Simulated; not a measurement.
Relax this structure to zero stress and force, keeping its symmetry:

Space group I4/mmm (No. 139). a = 5.108 Å, b = 5.108 Å, c = 16.820 Å, α = 90.00°, β = 90.00°, γ = 90.00°
| atom | site | symmetry | x | y | z |
| --- | --- | --- | --- | --- | --- |
| Cs | 4e | 4mm | 0.0000 | 0.0000 | 0.3574 |
| Cr | 2a | 4/mmm | 0.0000 | 0.0000 | 0.0000 |
| Cl | 4c | mmm. | 0.5000 | 0.0000 | 0.0000 |
| Cl | 4e | 4mm | 0.5000 | 0.5000 | 0.3543 |

Theory: DFT PBE, scalar-relativistic, plane waves, PAW.

Settings: cutoff 420 eV, Γ-centred mesh 10×10×10 on the computed 7-atom cell, Gaussian smearing of 0.10 eV; collinear spin from starting moments 0 0 3.79 0 0 0 0 μB.

Task: What does it relax to?

Result: The volume goes up by 0.85 Å³/atom to 32.20 Å³/atom, and the energy falls by 1.5 meV/atom. The cell ends with a moment of 4.00 μB (only this magnetic start was tried). Final structure:
```cif
data_structure
_symmetry_space_group_name_H-M 'I4/mmm'
_symmetry_Int_Tables_number 139
_cell_length_a 5.1596
_cell_length_b 5.1596
_cell_length_c 16.9317
_cell_angle_alpha 90.000
_cell_angle_beta 90.000
_cell_angle_gamma 90.000
_cell_volume 450.74
loop_
_atom_site_label
_atom_site_type_symbol
_atom_site_symmetry_multiplicity
_atom_site_Wyckoff_symbol
_atom_site_fract_x
_atom_site_fract_y
_atom_site_fract_z
_atom_site_occupancy
Cs1 Cs 4 e 0.00000 0.00000 0.35799 1
Cr1 Cr 2 a 0.00000 0.00000 0.00000 1
Cl1 Cl 4 c 0.50000 0.00000 0.00000 1
Cl2 Cl 4 e 0.50000 0.50000 0.35528 1
```

Course of the relaxation (steps run on the plane waves of an earlier cell, and the basis is chosen afresh near the end, so energy and pressure can step there; trial steps that raised the energy were taken back; energies are free energies):

```csv
step,E − E_final (meV/atom),largest force component (eV/Å),P (GPa),V (Å³/atom)
1,1.5,0.025,0.57,31.35
2,0.3,0.016,0.21,31.82
3,0.0,0.005,0.01,32.20
4,0.0,0.005,0.01,32.20
```

Spin-orbit coupling is left out, which matters for the bands of heavy elements. The cell holds one magnetic atom, so it can only be ferromagnetic; an antiferromagnetic order may lie lower.

Cost: 1 run of about 11 core-minutes, on Arm Neoverse V1 (shared hosts).